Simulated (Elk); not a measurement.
# GaAs (F-43m) in Elk: band structure with TB-mBJ

Aim: the band structure of GaAs with TB-mBJ.

All numbers are computed with Elk 11.2.3 (patched build); they aren't measurements. Logs are shortened: lines on timing, memory, paths and dates and some standing lists are left out, and cuts for length are marked.

**Experimental background.**

“Evidence of valence band perturbations in GaAsN/GaAs(001): A combined variable-angle spectroscopic ellipsometry and modulated photoreflectance investigation”, 2008, arxiv:0805.2212 reports, for a bulk crystal of GaAs at 300 K: band gap 1.412 ± 0.01 eV (direct).

The results are compared with them further down.

## (1) Starting point

The structure is cubic, space group F-43m (No. 216). Conventional cell: a = 5.654 Å, b = 5.654 Å, c = 5.654 Å, α = 90.00°, β = 90.00°, γ = 90.00°. As (site symmetry -43m) is surrounded by 4 Ga at 2.45 Å. Ga (site symmetry -43m) is surrounded by 4 As at 2.45 Å.

## (2) Band structure, TB-mBJ

Contents of elk.in:

```
tasks
  0
  21

xctype
  100 208 12

rgkmax
  8.0

gmaxvr
  14.0

lmaxapw
  9

lmaxo
  8

nrmtscf
  1.5

nempty
  8

epsengy
  1e-05

maxscl
  120

stype
  3

swidth
  0.001837466

mixtype
  1

beta0
  0.15

metagga
  .true.

plot1d
  10 80
  0.0 0.0 0.0
  0.5 0.0 0.5
  0.5 0.25 0.75
  0.375 0.375 0.75
  0.0 0.0 0.0
  0.5 0.5 0.5
  0.625 0.25 0.625
  0.5 0.25 0.75
  0.5 0.5 0.5
  0.375 0.375 0.75

sppath
  './'

avec
  0.00000000000 5.34197229540 5.34197229540
  5.34197229540 0.00000000000 5.34197229540
  5.34197229540 5.34197229540 0.00000000000

atoms
  2
  'As.in'
  1
  0.7500000000 0.7500000000 0.7500000000   0.000 0.000 0.000
  'Ga.in'
  1
  0.0000000000 0.0000000000 0.0000000000   0.000 0.000 0.000

ngridk
  8 8 8
```

Contents of As.in:

```
 'As'                                       : spsymb
 'arsenic'                                  : spname
  -33.0000                                  : spzn
   136573.7220                              : spmass
  0.348155E-06    2.1600    44.7786    500    : rminsp, rmt, rmaxsp, nrmt
  12                                        : nstsp
   1   0   1   2.00000  T                   : nsp, lsp, ksp, occsp, spcore
   2   0   1   2.00000  T
   2   1   1   2.00000  T
   2   1   2   4.00000  T
   3   0   1   2.00000  T
   3   1   1   2.00000  T
   3   1   2   4.00000  T
   3   2   2   4.00000  F
   3   2   3   6.00000  F
   4   0   1   2.00000  F
   4   1   1   1.00000  F
   4   1   2   2.00000  F
   1                                        : apword
    0.1500   0  F                           : apwe0, apwdm, apwve
   0                                        : nlx
   5                                        : nlorb
   0   2                                    : lorbl, lorbord
    0.1500   0  F                           : lorbe0, lorbdm, lorbve
    0.1500   1  F
   1   2                                    : lorbl, lorbord
    0.1500   0  F                           : lorbe0, lorbdm, lorbve
    0.1500   1  F
   2   2                                    : lorbl, lorbord
    0.1500   0  F                           : lorbe0, lorbdm, lorbve
    0.1500   1  F
   2   2                                    : lorbl, lorbord
    0.1500   0  F                           : lorbe0, lorbdm, lorbve
   -1.4917   0  T
   0   2                                    : lorbl, lorbord
    0.1500   0  F                           : lorbe0, lorbdm, lorbve
   -0.5401   0  T
```

Contents of Ga.in:

```
 'Ga'                                       : spsymb
 'gallium'                                  : spname
  -31.0000                                  : spzn
   127097.2539                              : spmass
  0.359211E-06    2.1600    55.5610    500    : rminsp, rmt, rmaxsp, nrmt
  11                                        : nstsp
   1   0   1   2.00000  T                   : nsp, lsp, ksp, occsp, spcore
   2   0   1   2.00000  T
   2   1   1   2.00000  T
   2   1   2   4.00000  T
   3   0   1   2.00000  T
   3   1   1   2.00000  T
   3   1   2   4.00000  T
   3   2   2   4.00000  F
   3   2   3   6.00000  F
   4   0   1   2.00000  F
   4   1   1   1.00000  F
   1                                        : apword
    0.1500   0  F                           : apwe0, apwdm, apwve
   0                                        : nlx
   4                                        : nlorb
   0   2                                    : lorbl, lorbord
    0.1500   0  F                           : lorbe0, lorbdm, lorbve
    0.1500   1  F
   1   2                                    : lorbl, lorbord
    0.1500   0  F                           : lorbe0, lorbdm, lorbve
    0.1500   1  F
   2   2                                    : lorbl, lorbord
    0.1500   0  F                           : lorbe0, lorbdm, lorbve
    0.1500   1  F
   2   2                                    : lorbl, lorbord
    0.1500   0  F                           : lorbe0, lorbdm, lorbve
   -0.7036   0  T
```

Potentials or basis: APW+lo.

The run is started by

```console
OMP_NUM_THREADS=2 elk
```

INFO.OUT:

```text
┌─────────────────────────┐
│ Elk code version 11.2.3 │
└─────────────────────────┘

All units are atomic (Hartree, Bohr, etc.)

┌─────────────────────────────────────────────────┐
│ Ground-state run starting from atomic densities │
└─────────────────────────────────────────────────┘

Lattice vectors :
   0.000000000       5.341972295       5.341972295
   5.341972295       0.000000000       5.341972295
   5.341972295       5.341972295       0.000000000

Reciprocal lattice vectors :
 -0.5880960214      0.5880960214      0.5880960214
  0.5880960214     -0.5880960214      0.5880960214
  0.5880960214      0.5880960214     -0.5880960214

Unit cell volume      :    304.8841798
Brillouin zone volume :   0.8135883391

Muffin-tin inner radius fraction :   0.1000000000E-01

Nuclei treated as point charges

Species : 1 (As)
 parameters loaded from : As.in
 name : arsenic
 nuclear charge    :   -33.00000000
 electronic charge :    33.00000000
 atomic mass :    136573.7220
 muffin-tin radius :    2.160000000
 number of radial points in muffin-tin :   1497
 inner part over the whole radius :   0.9985217627E-02
 number on inner part of muffin-tin    :    982
 approximate nuclear radius :   0.7712558785E-04
 number of mesh points to nuclear radius :    352
 atomic positions (lattice), magnetic fields (Cartesian) :
  1 :   0.00000000  0.00000000  0.00000000    0.00000000  0.00000000  0.00000000

Species : 2 (Ga)
 parameters loaded from : Ga.in
 name : gallium
 nuclear charge    :   -31.00000000
 electronic charge :    31.00000000
 atomic mass :    127097.2539
 muffin-tin radius :    2.160000000
 number of radial points in muffin-tin :   1497
 inner part over the whole radius :   0.9985217627E-02
 number on inner part of muffin-tin    :    982
 approximate nuclear radius :   0.7562051033E-04
 number of mesh points to nuclear radius :    350
 atomic positions (lattice), magnetic fields (Cartesian) :
  1 :   0.25000000  0.25000000  0.25000000    0.00000000  0.00000000  0.00000000

Total number of atoms per unit cell :    2
Total muffin-tin volume :    84.42670858
 ratio of muffin-tin to unit cell volume :   0.2769140355

Spin treatment :
 spin-unpolarised

[... 73 lines left out ...]
 Coulomb                     :     -8531.5636486550
 Coulomb potential           :     -6550.0523168535
 nuclear-nuclear             :     -516.65038847292
 electron-nuclear            :     -9488.2261379561
 Madelung                    :     -5256.5374902283
 xc potential                :     -459.81864656841
 exchange                    :      0.0000000000000
 correlation                 :      0.0000000000000
 electron entropic           :    -0.31548493743808E-04
 total energy                :     -4129.6053115654
[... 10 lines left out ...]
 core                        :    36.00000000
 valence                     :    28.00000000
 interstitial                :    2.100968079
 muffin-tins (core leakage)
  species : 1 (As)
   atom 1                    :    32.29394140     (  0.1587652138E-03)
  species : 2 (Ga)
   atom 1                    :    29.60509053     (  0.7192341010E-03)
 total in muffin-tins        :    61.89903192
 total calculated charge     :    63.99921682
 total charge                :    64.00000000
 error                       :   0.7831759038E-03

Tran-Blaha '09 constant c :    1.402176945

┌─────────────────┐
│ Loop number : 2 │
└─────────────────┘

Energies :
 Fermi                       :    -0.13672357064751
 sum of occupied eigenvalues :     -2509.2214431583
 electron kinetic            :      4322.5512174389
 core electron kinetic       :      3987.7901346996
 Coulomb                     :     -8425.0273794300
 Coulomb potential           :     -6537.3505504428
 nuclear-nuclear             :     -516.65038847292
 electron-nuclear            :     -9288.7761477286
 Madelung                    :     -5156.3521042086
 xc potential                :     -294.42211015438
 exchange                    :      0.0000000000000
 correlation                 :      0.0000000000000
 electron entropic           :    -0.23467129671473E-04
 total energy                :     -4102.4761854582
[... 10 lines left out ...]
 core                        :    36.00000000
 valence                     :    28.00000000
 interstitial                :    3.060928345
 muffin-tins (core leakage)
  species : 1 (As)
   atom 1                    :    31.47055273     (  0.3698453537E-03)
  species : 2 (Ga)
   atom 1                    :    29.46851893     (  0.1652100245E-02)
 total in muffin-tins        :    60.93907166
 total calculated charge     :    63.99804850
 total charge                :    64.00000000
 error                       :   0.1951501065E-02

Tran-Blaha '09 constant c :    1.293277260

RMS change in Kohn-Sham potential (target) :    243.0506711     (   1000000.000    )
Absolute change in total energy (target)   :    27.12912611     (  0.1000000000E-05)

[... 18 loops left out; their totals and residuals stand in TOTENERGY.OUT and RMSDVS.OUT ...]

┌──────────────────┐
│ Loop number : 21 │
└──────────────────┘

Energies :
 Fermi                       :     0.21947963849864
 sum of occupied eigenvalues :     -2428.6825235421
 electron kinetic            :      4299.4354657460
 core electron kinetic       :      3984.3205919747
 Coulomb                     :     -8344.8115656890
 Coulomb potential           :     -6511.9317876023
 nuclear-nuclear             :     -516.65038847292
 electron-nuclear            :     -9154.5951732605
 Madelung                    :     -5088.8456718879
 xc potential                :     -216.18620168578
 exchange                    :      0.0000000000000
 correlation                 :      0.0000000000000
 electron entropic           :    -0.23330553633537E-10
 total energy                :     -4045.3760999430
[... 10 lines left out ...]
 core                        :    36.00000000
 valence                     :    28.00000000
 interstitial                :    3.978530341
 muffin-tins (core leakage)
  species : 1 (As)
   atom 1                    :    30.91463841     (  0.5634637345E-03)
  species : 2 (Ga)
   atom 1                    :    29.10683124     (  0.2339300148E-02)
 total in muffin-tins        :    60.02146966
 total calculated charge     :    63.99713923
 total charge                :    64.00000000
 error                       :   0.2860766025E-02

Tran-Blaha '09 constant c :    1.228976495

RMS change in Kohn-Sham potential (target) :   0.9905050385E-02 (   1000000.000    )
Absolute change in total energy (target)   :   0.2459846655E-06 (  0.1000000000E-05)

Convergence targets achieved

┌──────────────────┐
│ Loop number : 22 │
└──────────────────┘

Energies :
 Fermi                       :     0.21947963741416
 sum of occupied eigenvalues :     -2428.6825239465
 electron kinetic            :      4299.4354656402
 core electron kinetic       :      3984.3205919405
 Coulomb                     :     -8344.8115658324
 Coulomb potential           :     -6511.9317876994
 nuclear-nuclear             :     -516.65038847292
 electron-nuclear            :     -9154.5951734537
 Madelung                    :     -5088.8456719826
 xc potential                :     -216.18620188725
 exchange                    :      0.0000000000000
 correlation                 :      0.0000000000000
 electron entropic           :    -0.23330549841807E-10
 total energy                :     -4045.3761001922
[... 10 lines left out ...]
 core                        :    36.00000000
 valence                     :    28.00000000
 interstitial                :    3.978530336
 muffin-tins (core leakage)
  species : 1 (As)
   atom 1                    :    30.91463842     (  0.5634637311E-03)
  species : 2 (Ga)
   atom 1                    :    29.10683124     (  0.2339300137E-02)
 total in muffin-tins        :    60.02146966
 total calculated charge     :    63.99713923
 total charge                :    64.00000000
 error                       :   0.2860766010E-02

Tran-Blaha '09 constant c :    1.228976496

┌──────────────────────────────┐
│ Self-consistent loop stopped │
└──────────────────────────────┘

Warning : core states of species 1 leak from the muffin-tin :   0.5634637311E-03

Warning : core states of species 2 leak from the muffin-tin :   0.2339300137E-02

Wrote STATE.OUT
```

Wall time 2 min (2 threads of Arm Neoverse V2, shared host); peak memory 0.16 GiB.

Results:

* Band gap on the k mesh: 1.70 eV, direct
* Band gap along the path: 1.70 eV, direct

Levels at the corners of the path, in eV from the valence-band top:
```
point  band 11  band 12  band 13  band 14  band 15  band 16  band 17  band 18
    Γ   -12.40     0.00     0.00     0.00     1.70     4.23     4.23     4.23
    X    -9.96    -6.37    -2.53    -2.53     2.09     2.25    11.01    11.01
    W    -9.91    -6.16    -3.33    -3.11     5.13     5.21     6.12     6.50
    K   -10.00    -6.17    -3.62    -2.12     2.58     5.17     8.61     8.67
    Γ   -12.40     0.00     0.00     0.00     1.70     4.23     4.23     4.23
    L   -10.68    -6.23    -1.06    -1.06     1.84     5.06     5.06     8.59
    U   -10.00    -6.17    -3.62    -2.12     2.58     5.17     8.61     8.67
    W    -9.91    -6.16    -3.33    -3.11     5.13     5.21     6.12     6.50
    L   -10.68    -6.23    -1.06    -1.06     1.84     5.06     5.06     8.59
    K   -10.00    -6.17    -3.62    -2.12     2.58     5.17     8.61     8.67
```

Caveat: this is a model potential without an energy functional, so only levels have meaning; some core charge leaks from the spheres.

## (3) How close it comes

Step 2. Against the measured gap of GaAs, 1.412 eV (direct; 300 K; “Evidence of valence band perturbations in GaAsN/GaAs(001): A combined variable-angle spectroscopic ellipsometry and modulated photoreflectance investigation”, 2008, arxiv:0805.2212), the calculated 1.70 eV is off by +0.29 eV. 3 values of this kind are on record (1.412 to 1.51 eV); this one was drawn at random among those near their median, those with a stated uncertainty first. Spin-orbit coupling on As, Ga is left out. The value is that of TB-mBJ, without temperature or zero-point motion.
